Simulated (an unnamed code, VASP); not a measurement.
## GaN (P6_3mc) in two plane-wave programs

One calculation is typed for both programs; each brings its own data sets. How far apart do they land? Of the first pair: The structure shown is the start of the unnamed-code relaxation below; VASP solves that cell, so the two are compared at the walk's first step.

Program: the unnamed code. Level of theory: plane waves, with VASP 6.6.1 beside it; r2SCAN. Results are calculated unless marked as measured.

## (1) The structure

The cell holds 72 atoms: 36 Ga and 36 N. Cell: a = 9.263 Å, b = 9.263 Å, c = 10.057 Å, α = 90.0°, β = 90.0°, γ = 120.0°.

Coordinates:

```
Ga N
1.0
     9.26332    0.00000    0.00000
    -4.63166    8.02227    0.00000
     0.00000    0.00000   10.05663
Ga N
36 36
Direct
  0.21583 0.10230 0.25280
  0.10142 0.21809 0.50131
  0.22718 0.11337 0.74265
  0.11742 0.22036 0.99548
  0.21378 0.44471 0.25044
  0.11675 0.55442 0.49410
  0.23112 0.44533 0.74807
  0.10466 0.54690 0.99612
  0.23003 0.78135 0.25449
  0.11783 0.88593 0.50036
  0.22469 0.78414 0.75564
  0.11490 0.88788 0.99270
  0.55492 0.11051 0.24162
  0.44989 0.21836 0.49680
  0.54786 0.10178 0.74976
  0.43662 0.21351 0.00174
  0.54591 0.43769 0.25052
  0.44432 0.54881 0.50459
  0.56003 0.44142 0.75475
  0.43629 0.55417 0.00340
  0.54885 0.77155 0.25481
  0.43935 0.88199 0.50510
  0.55143 0.77313 0.75639
  0.45158 0.89540 0.00440
  0.89692 0.11461 0.25425
  0.76919 0.22197 0.49798
  0.89431 0.10777 0.75324
  0.76916 0.21977 0.99593
  0.88271 0.43472 0.24826
  0.77716 0.55112 0.49258
  0.88143 0.43847 0.75441
  0.78763 0.55927 0.00013
  0.89274 0.77874 0.25684
  0.77714 0.88538 0.50693
  0.89297 0.78383 0.74331
  0.77643 0.88023 0.00239
  0.22625 0.10732 0.44288
  0.10505 0.21241 0.18698
  0.22526 0.10499 0.94075
  0.11378 0.23175 0.68929
  0.21685 0.44437 0.44420
  0.10414 0.55455 0.19316
  0.22016 0.43882 0.93142
  0.10628 0.54579 0.68633
  0.21957 0.77107 0.44380
  0.11053 0.88633 0.19561
  0.23053 0.78348 0.93378
  0.12028 0.89062 0.68963
  0.55722 0.11077 0.44572
  0.45324 0.22822 0.18450
  0.55213 0.10796 0.93059
  0.44039 0.22806 0.68736
  0.56296 0.44828 0.43262
  0.44230 0.55813 0.18094
  0.56077 0.45437 0.93866
  0.43863 0.55933 0.68598
  0.55213 0.76900 0.44162
  0.45233 0.89594 0.18400
  0.55083 0.77087 0.93233
  0.43773 0.89085 0.69119
  0.89603 0.11837 0.44234
  0.77462 0.22420 0.19475
  0.89687 0.11080 0.94060
  0.77890 0.21628 0.68278
  0.88778 0.44711 0.43062
  0.77305 0.56059 0.18634
  0.89656 0.45110 0.93358
  0.77029 0.54708 0.68502
  0.88802 0.76879 0.43713
  0.76819 0.88469 0.19007
  0.88660 0.76840 0.93638
  0.77127 0.88598 0.68193
```

## (2) the unnamed code: relaxation, r2SCAN

The unnamed code runs on its PAW soft_1 files.

The two programs are compared at the cell with which this relaxation starts, whose forces are those of its first step.

Contents of input.yaml:

```yaml
crystal:
  lattice:
    - [9.2633231052, 0.0, 0.0]
    - [-4.6316615526, 8.0222731326, 0.0]
    - [0.0, 0.0, 10.0566333324]
  atoms:
    - { symbol: Ga, position: [0.2222222222, 0.1111111111, 0.249553118] }
    - { symbol: Ga, position: [0.1111111111, 0.2222222222, 0.499553118] }
    - { symbol: "N", position: [0.2222222222, 0.1111111111, 0.437946882] }
    - { symbol: "N", position: [0.1111111111, 0.2222222222, 0.187946882] }
    - { symbol: Ga, position: [0.2222222222, 0.1111111111, 0.749553118] }
    - { symbol: Ga, position: [0.1111111111, 0.2222222222, 0.999553118] }
    - { symbol: "N", position: [0.2222222222, 0.1111111111, 0.937946882] }
    - { symbol: "N", position: [0.1111111111, 0.2222222222, 0.687946882] }
    - { symbol: Ga, position: [0.2222222222, 0.4444444444, 0.249553118] }
    - { symbol: Ga, position: [0.1111111111, 0.5555555556, 0.499553118] }
    - { symbol: "N", position: [0.2222222222, 0.4444444444, 0.437946882] }
    - { symbol: "N", position: [0.1111111111, 0.5555555556, 0.187946882] }
    - { symbol: Ga, position: [0.2222222222, 0.4444444444, 0.749553118] }
    - { symbol: Ga, position: [0.1111111111, 0.5555555556, 0.999553118] }
    - { symbol: "N", position: [0.2222222222, 0.4444444444, 0.937946882] }
    - { symbol: "N", position: [0.1111111111, 0.5555555556, 0.687946882] }
    - { symbol: Ga, position: [0.2222222222, 0.7777777778, 0.249553118] }
    - { symbol: Ga, position: [0.1111111111, 0.8888888889, 0.499553118] }
    - { symbol: "N", position: [0.2222222222, 0.7777777778, 0.437946882] }
    - { symbol: "N", position: [0.1111111111, 0.8888888889, 0.187946882] }
    - { symbol: Ga, position: [0.2222222222, 0.7777777778, 0.749553118] }
    - { symbol: Ga, position: [0.1111111111, 0.8888888889, 0.999553118] }
    - { symbol: "N", position: [0.2222222222, 0.7777777778, 0.937946882] }
    - { symbol: "N", position: [0.1111111111, 0.8888888889, 0.687946882] }
    - { symbol: Ga, position: [0.5555555556, 0.1111111111, 0.249553118] }
    - { symbol: Ga, position: [0.4444444444, 0.2222222222, 0.499553118] }
    - { symbol: "N", position: [0.5555555556, 0.1111111111, 0.437946882] }
    - { symbol: "N", position: [0.4444444444, 0.2222222222, 0.187946882] }
    - { symbol: Ga, position: [0.5555555556, 0.1111111111, 0.749553118] }
    - { symbol: Ga, position: [0.4444444444, 0.2222222222, 0.999553118] }
    - { symbol: "N", position: [0.5555555556, 0.1111111111, 0.937946882] }
    - { symbol: "N", position: [0.4444444444, 0.2222222222, 0.687946882] }
    - { symbol: Ga, position: [0.5555555556, 0.4444444444, 0.249553118] }
    - { symbol: Ga, position: [0.4444444444, 0.5555555556, 0.499553118] }
    - { symbol: "N", position: [0.5555555556, 0.4444444444, 0.437946882] }
    - { symbol: "N", position: [0.4444444444, 0.5555555556, 0.187946882] }
    - { symbol: Ga, position: [0.5555555556, 0.4444444444, 0.749553118] }
    - { symbol: Ga, position: [0.4444444444, 0.5555555556, 0.999553118] }
    - { symbol: "N", position: [0.5555555556, 0.4444444444, 0.937946882] }
    - { symbol: "N", position: [0.4444444444, 0.5555555556, 0.687946882] }
    - { symbol: Ga, position: [0.5555555556, 0.7777777778, 0.249553118] }
    - { symbol: Ga, position: [0.4444444444, 0.8888888889, 0.499553118] }
    - { symbol: "N", position: [0.5555555556, 0.7777777778, 0.437946882] }
    - { symbol: "N", position: [0.4444444444, 0.8888888889, 0.187946882] }
    - { symbol: Ga, position: [0.5555555556, 0.7777777778, 0.749553118] }
    - { symbol: Ga, position: [0.4444444444, 0.8888888889, 0.999553118] }
    - { symbol: "N", position: [0.5555555556, 0.7777777778, 0.937946882] }
    - { symbol: "N", position: [0.4444444444, 0.8888888889, 0.687946882] }
    - { symbol: Ga, position: [0.8888888889, 0.1111111111, 0.249553118] }
    - { symbol: Ga, position: [0.7777777778, 0.2222222222, 0.499553118] }
    - { symbol: "N", position: [0.8888888889, 0.1111111111, 0.437946882] }
    - { symbol: "N", position: [0.7777777778, 0.2222222222, 0.187946882] }
    - { symbol: Ga, position: [0.8888888889, 0.1111111111, 0.749553118] }
    - { symbol: Ga, position: [0.7777777778, 0.2222222222, 0.999553118] }
    - { symbol: "N", position: [0.8888888889, 0.1111111111, 0.937946882] }
    - { symbol: "N", position: [0.7777777778, 0.2222222222, 0.687946882] }
    - { symbol: Ga, position: [0.8888888889, 0.4444444444, 0.249553118] }
    - { symbol: Ga, position: [0.7777777778, 0.5555555556, 0.499553118] }
    - { symbol: "N", position: [0.8888888889, 0.4444444444, 0.437946882] }
    - { symbol: "N", position: [0.7777777778, 0.5555555556, 0.187946882] }
    - { symbol: Ga, position: [0.8888888889, 0.4444444444, 0.749553118] }
    - { symbol: Ga, position: [0.7777777778, 0.5555555556, 0.999553118] }
    - { symbol: "N", position: [0.8888888889, 0.4444444444, 0.937946882] }
    - { symbol: "N", position: [0.7777777778, 0.5555555556, 0.687946882] }
    - { symbol: Ga, position: [0.8888888889, 0.7777777778, 0.249553118] }
    - { symbol: Ga, position: [0.7777777778, 0.8888888889, 0.499553118] }
    - { symbol: "N", position: [0.8888888889, 0.7777777778, 0.437946882] }
    - { symbol: "N", position: [0.7777777778, 0.8888888889, 0.187946882] }
    - { symbol: Ga, position: [0.8888888889, 0.7777777778, 0.749553118] }
    - { symbol: Ga, position: [0.7777777778, 0.8888888889, 0.999553118] }
    - { symbol: "N", position: [0.8888888889, 0.7777777778, 0.937946882] }
    - { symbol: "N", position: [0.7777777778, 0.8888888889, 0.687946882] }
basis:
  ecutwfc: 500
  xc_grid: 2
hamiltonian:
  xc: r2scan
  pseudopotentials: { kind: paw, paw: { folder: soft_1 } }
kpoints:
  mp_grid: { grid: [1, 1, 1], shift: [0.25, 0.25, 0.25] }
scf:
  occupations: { method: fermi_dirac, width: 0.01 }
  max_iter: 80
output:
  forces: true
relax:
  f_tol: 0.01
  max_steps: 120
  random_displacement: { amplitude: 0.08, seed: 9303 }
checkpoint:
  write: "../pristine.rattled.run"
  compress: false
  write_wavefunctions: false
  write_every: 100000
```

The run is started by

```sh
$ dft run input.yaml --threads 8 --pin off --max-ram 15073MiB --backend cpu --events-out ev --progress --plain --runs-dir out
```

Numbers of over 12 decimals in the logs are rounded to 6 here.

The log of the run:

```text
Engine: dft, aarch64-unknown-linux-gnu
Pseudopotentials: kind: paw
Pseudopotential: Ga, paw, valence charge 13, recommended cutoff 500 eV (meta_gga), soft_1/Ga.paw
Pseudopotential: N, paw, valence charge 5, recommended cutoff 500 eV (meta_gga), soft_1/N.paw
Functional definition: r2SCAN
  parameter k0 = 0.174
  parameter k1 = 0.065
  parameter a1 = 4.9479
  exchange = r2scan_x(k0 = k0, k1 = k1, a1 = a1)
  correlation = r2scan_c
Crystal: 72 atoms, lattice volume = 747.338 Å³
Basis set: ecut = 500 eV, 18937 PW (Γ), exchange–correlation on 144×144×150 points (8 copies of the dense FFT grid, shifted against one another)
Bands: 396, of which v1, the nominal top of the filled ones, is band 324 counted from 1 (323 counted from 0)
Symmetry: 1 space group operations
k-points: 1
Non-local potential: Ga, projectors of the file, l = 0: 2, l = 1: 2, l = 2: 3, l = 3: 1
Non-local potential: N, projectors of the file, l = 0: 2, l = 1: 2, l = 2: 1
PAW form: soft (Blöchl's): semilocal exchange-correlation on the pseudo side does not see the compensation charge
PAW frozen core: Ga, regenerated for the run's functional (the file was generated under x = pbe(κ = 0.804, μ = 0.219515), c = pbe(β = 0.066725))
PAW frozen core: N, regenerated for the run's functional (the file was generated under x = pbe(κ = 0.804, μ = 0.219515), c = pbe(β = 0.066725))
PAW one-centre angular grid: Ga, 590 points (default); XC on 160 Gauss nodes
PAW one-centre angular grid: N, 302 points (default); XC on 160 Gauss nodes
Initial density: superposition of atomic densities (chi_scale 0.1, normalization cell, long waves kept (reshape's long-wave potential 0.07 eV rms))
Initial wavefunctions: pseudopotential atomic-orbital guess
Functional: x = r2scan, c = r2scan; τ floored in thin density (d = 2e-4 eV/Å³)
SCF iter   1: F=—  HF=-150361.846277 eV  |F-HF|=—  |Δ(HF+E_count)|=         —  Δρ=1.28e-1  dr2=1.02e2  dr2_τ=1.34e1  ethr=3.10e-3  ⟨swp⟩=7.0  Hψ=1502  notcnv=0
preconditioner: auto → Resta (q_TF=auto, 2.664 Å⁻¹)  ε∞=4.5  [insulator: Δε(μ)=4.979 eV  Ē_g=18.532 eV  σ=0.010 eV  W_gap=1.00  n_scr=236 (ndim 8)  ℏωp=34.6 eV  f_vac=0.000  D(μ)=0.00/eV (n_scr^D=0)  ε∞_Penn≈4.5]
SCF iter   2: F=—  HF=-150339.832169 eV  |F-HF|=—  |Δ(HF+E_count)|=    2.20e1  Δρ=5.47e-2  dr2=1.34e1  dr2_τ=1.46e0  ethr=3.10e-3  ⟨swp⟩=3.0  Hψ=792  notcnv=0  defer=66
SCF iter   3: F=—  HF=-150341.601538 eV  |F-HF|=—  |Δ(HF+E_count)|=    1.77e0  Δρ=1.94e-2  dr2=2.00e0  dr2_τ=1.18e-1  ethr=2.07e-3  ⟨swp⟩=3.0  Hψ=656  notcnv=0  defer=45
automatic band count: iteration 3 solves 375 bands in place of 396: the levels show a gap, and the empty bands left out lie too high to hold charge; the band table lists the bands solved (type scf.n_extra_bands for more)
SCF iter   4: F=—  HF=-150341.563971 eV  |F-HF|=—  |Δ(HF+E_count)|=   3.76e-2  Δρ=3.71e-3  dr2=6.28e-2  dr2_τ=4.16e-3  ethr=3.09e-4  ⟨swp⟩=3.0  Hψ=442  notcnv=0  defer=45
SCF iter   5: F=—  HF=-150341.611181 eV  |F-HF|=—  |Δ(HF+E_count)|=   4.72e-2  Δρ=2.06e-3  dr2=2.25e-2  dr2_τ=1.41e-3  ethr=9.69e-6  ⟨swp⟩=3.0  Hψ=664  notcnv=0  defer=45
SCF iter   6: F=—  HF=-150341.594535 eV  |F-HF|=—  |Δ(HF+E_count)|=   1.66e-2  Δρ=4.31e-4  dr2=1.60e-3  dr2_τ=7.63e-5  ethr=3.47e-6  ⟨swp⟩=3.0  Hψ=661  notcnv=0  defer=45
SCF iter   7: F=—  HF=-150341.594305 eV  |F-HF|=—  |Δ(HF+E_count)|=   2.30e-4  Δρ=1.50e-4  dr2=1.44e-4  dr2_τ=2.28e-5  ethr=2.47e-7  ⟨swp⟩=2.0  Hψ=690  notcnv=0  defer=45
SCF iter   8: F=—  HF=-150341.594344 eV  |F-HF|=—  |Δ(HF+E_count)|=   3.88e-5  Δρ=5.89e-5  dr2=2.38e-5  dr2_τ=1.93e-6  ethr=2.22e-8  ⟨swp⟩=2.0  Hψ=654  notcnv=0  defer=45
SCF iter   9: F=—  HF=-150341.594351 eV  |F-HF|=—  |Δ(HF+E_count)|=   7.57e-6  Δρ=2.00e-5  dr2=2.96e-6  dr2_τ=1.67e-7  ethr=3.67e-9  ⟨swp⟩=2.0  Hψ=654  notcnv=0  defer=45
SCF iter  10: F=-150341.594351 eV  HF=-150341.594351 eV  |F-HF|=3.97e-7  |Δ(HF+E_count)|=   5.39e-7  Δρ=9.55e-6  dr2=4.57e-7  dr2_τ=2.20e-8  ethr=3.86e-10  ⟨swp⟩=4.0  Hψ=1208  notcnv=0
SCF 1 converged in 10 iterations: F = -150341.594351 eV  dr2 = 4.57e-7
  greatest PAW one-centre occupation: 0.995 electrons in one spin orbital (limit 2), on the Ga atom at site 1 (counted from 0), in its partial waves of l = 2
relax step   1: F+E_penalty+E_count = -150341.59435052 eV  Δ(F+E_penalty+E_count) = +0.000e0 eV  max|allowed force component| = 3.407e0 eV/Å  Δτ_max = 0.0000 Å  (10 SCF iters, dr2 threshold 2.50e-6 eV, accepted)
Initial density: handed on by an earlier stage of this run
Initial wavefunctions: those handed on with the density
iter 1 solved again at ethr=1.10e-4 eV; its pass at ethr=3.10e-3 eV (dr2=7.15e-1 eV) is discarded
SCF iter   1: F=—  HF=-150345.382209 eV  |F-HF|=—  |Δ(HF+E_count)|=         —  Δρ=1.37e-2  dr2=7.15e-1  dr2_τ=2.13e0  ethr=1.10e-4  ⟨swp⟩=2.0  Hψ=1309  notcnv=0  defer=46
[...]
atom  22  Ga    -0.00213159     0.00218811    -0.00035349
  atom  23  N     -0.00517442     0.00138260     0.00204970
  atom  24  N      0.00590980    -0.00448004     0.00082295
  atom  25  Ga     0.00207373    -0.00210105    -0.00304266
  atom  26  Ga     0.00012710    -0.00238844    -0.00214505
  atom  27  N     -0.00291466     0.00183532    -0.00111863
  atom  28  N      0.00451588    -0.00650993    -0.00018463
  atom  29  Ga     0.00221232     0.00004434     0.00298330
  atom  30  Ga    -0.00341513     0.00238026     0.00024048
  atom  31  N     -0.00188107     0.00270291     0.00374401
  atom  32  N      0.00207168    -0.00076862     0.00038323
  atom  33  Ga     0.00089438    -0.00254723     0.00089041
  atom  34  Ga    -0.00439927     0.00222001    -0.00234925
  atom  35  N     -0.00775872     0.00104216     0.00189484
  atom  36  N      0.00582635    -0.00180118     0.00128727
  atom  37  Ga     0.00522383    -0.00295412    -0.00525302
  atom  38  Ga    -0.00083127     0.00111302    -0.00323179
  atom  39  N     -0.00538261     0.00236649    -0.00166051
  atom  40  N      0.00095840     0.00009782     0.00259517
  atom  41  Ga     0.00479852    -0.00267006    -0.00334008
  atom  42  Ga    -0.00115556     0.00145858    -0.00007266
  atom  43  N     -0.00263778     0.00291459    -0.00062546
  atom  44  N      0.00414147    -0.00539886    -0.00038491
  atom  45  Ga     0.00633401    -0.00202016    -0.00450513
[...]
atom  65  Ga     0.00451637    -0.00157416    -0.00298447
  atom  66  Ga    -0.00009376    -0.00089501    -0.00362593
  atom  67  N     -0.00250829    -0.00080594     0.00024124
  atom  68  N      0.00439431     0.00102359     0.00021730
  atom  69  Ga     0.00150348     0.00028131     0.00039748
  atom  70  Ga    -0.00144925     0.00071979    -0.00161713
  atom  71  N     -0.00335599     0.00480638     0.00296300
  atom  72  N      0.00566770    -0.00133868     0.00493475
  max |Σ_I F_I| component: 1.62e-2 eV/Å
--- Relaxed structure (6 steps of the walk, 5 accepted, 0 SCFs on fresh bases) ---
  F+E_penalty+E_count = -150347.26062889 eV   max|allowed force component| = 7.704e-3 eV/Å
  atoms:
    - { symbol: Ga, position: [0.222001, 0.109307, 0.249847] }
    - { symbol: Ga, position: [0.110494, 0.220724, 0.499860] }
    - { symbol: N, position: [0.221674, 0.109707, 0.438130] }
    - { symbol: N, position: [0.110792, 0.220348, 0.188162] }
    - { symbol: Ga, position: [0.221962, 0.109442, 0.749902] }
    - { symbol: Ga, position: [0.110547, 0.220804, 0.999890] }
    - { symbol: N, position: [0.221638, 0.109688, 0.938179] }
    - { symbol: N, position: [0.110811, 0.220475, 0.688133] }
    - { symbol: Ga, position: [0.221952, 0.442575, 0.249909] }
    - { symbol: Ga, position: [0.110581, 0.554084, 0.499840] }
    - { symbol: N, position: [0.221697, 0.442979, 0.438188] }
    - { symbol: N, position: [0.110837, 0.553674, 0.188166] }
    - { symbol: Ga, position: [0.221912, 0.442730, 0.749829] }
    - { symbol: Ga, position: [0.110514, 0.554064, 0.999878] }
    - { symbol: N, position: [0.221649, 0.443007, 0.938107] }
    - { symbol: N, position: [0.110773, 0.553805, 0.688121] }
    - { symbol: Ga, position: [0.221880, 0.775925, 0.249844] }
    - { symbol: Ga, position: [0.110578, 0.887505, 0.499888] }
    - { symbol: N, position: [0.221548, 0.776300, 0.438131] }
    - { symbol: N, position: [0.110810, 0.887073, 0.188138] }
    - { symbol: Ga, position: [0.221813, 0.776015, 0.749916] }
    - { symbol: Ga, position: [0.110499, 0.887445, 0.999863] }
    - { symbol: N, position: [0.221608, 0.776319, 0.938184] }
    - { symbol: N, position: [0.110795, 0.887201, 0.688162] }
    - { symbol: Ga, position: [0.555289, 0.109426, 0.249929] }
    - { symbol: Ga, position: [0.443893, 0.220941, 0.499896] }
    - { symbol: N, position: [0.554914, 0.109723, 0.438200] }
    - { symbol: N, position: [0.444226, 0.220554, 0.188151] }
    - { symbol: Ga, position: [0.555202, 0.109305, 0.749817] }
    - { symbol: Ga, position: [0.443889, 0.220805, 0.999876] }
    - { symbol: N, position: [0.554919, 0.109658, 0.938100] }
    - { symbol: N, position: [0.444172, 0.220515, 0.688167] }
    - { symbol: Ga, position: [0.555374, 0.442800, 0.249837] }
    - { symbol: Ga, position: [0.443940, 0.554152, 0.499897] }
    - { symbol: N, position: [0.555089, 0.443125, 0.438117] }
    - { symbol: N, position: [0.444150, 0.553816, 0.188161] }
    - { symbol: Ga, position: [0.555263, 0.442736, 0.749967] }
    - { symbol: Ga, position: [0.443856, 0.554148, 0.999900] }
    - { symbol: N, position: [0.555010, 0.443055, 0.938228] }
    - { symbol: N, position: [0.444158, 0.553788, 0.688156] }
    - { symbol: Ga, position: [0.555205, 0.776047, 0.249921] }
    - { symbol: Ga, position: [0.443772, 0.887468, 0.499857] }
    - { symbol: N, position: [0.554909, 0.776377, 0.438183] }
    - { symbol: N, position: [0.444145, 0.887193, 0.188188] }
    - { symbol: Ga, position: [0.555167, 0.776036, 0.749884] }
    - { symbol: Ga, position: [0.443858, 0.887486, 0.999922] }
    - { symbol: N, position: [0.554924, 0.776352, 0.938135] }
    - { symbol: N, position: [0.444009, 0.887059, 0.688119] }
[...]
- { symbol: Ga, position: [0.888609, 0.442652, 0.249897] }
    - { symbol: Ga, position: [0.777295, 0.554251, 0.499892] }
    - { symbol: N, position: [0.888320, 0.443060, 0.438173] }
    - { symbol: N, position: [0.777605, 0.553841, 0.188147] }
    - { symbol: Ga, position: [0.888551, 0.442643, 0.749836] }
    - { symbol: Ga, position: [0.777296, 0.554160, 0.999863] }
    - { symbol: N, position: [0.888307, 0.442981, 0.938123] }
    - { symbol: N, position: [0.777450, 0.553775, 0.688158] }
    - { symbol: Ga, position: [0.888607, 0.776059, 0.249920] }
    - { symbol: Ga, position: [0.777151, 0.887550, 0.499895] }
    - { symbol: N, position: [0.888316, 0.776484, 0.438190] }
    - { symbol: N, position: [0.777410, 0.887051, 0.188155] }
    - { symbol: Ga, position: [0.888551, 0.776033, 0.749837] }
    - { symbol: Ga, position: [0.777160, 0.887438, 0.999877] }
    - { symbol: N, position: [0.888272, 0.776348, 0.938114] }
    - { symbol: N, position: [0.777395, 0.887112, 0.688142] }
```

The job ended after 85 s (8 threads of Arm Neoverse V1, shared host; peak memory 2.4 GiB).

The column dr2 measures how far the density is from self-consistency, as an energy; F and HF (Harris–Foulkes) agree once it is small.

(Continued in part 2 of 2.)

[Lines on the potential files, build, host, timing and source positions are cut from VASP's logs without a mark.]

[Logs are printed without paths, hosts, clocks, repeated set-up lines and the standing remarks that a program may print on its own settings, such as how far it seeks lower states.]

[Hosts, paths, dates, database ids (printed as entryN), source tags and the programs' standing remarks are cut or masked in the printed files.]

[VASP runs that did not converge can be left out without a line of their own.]
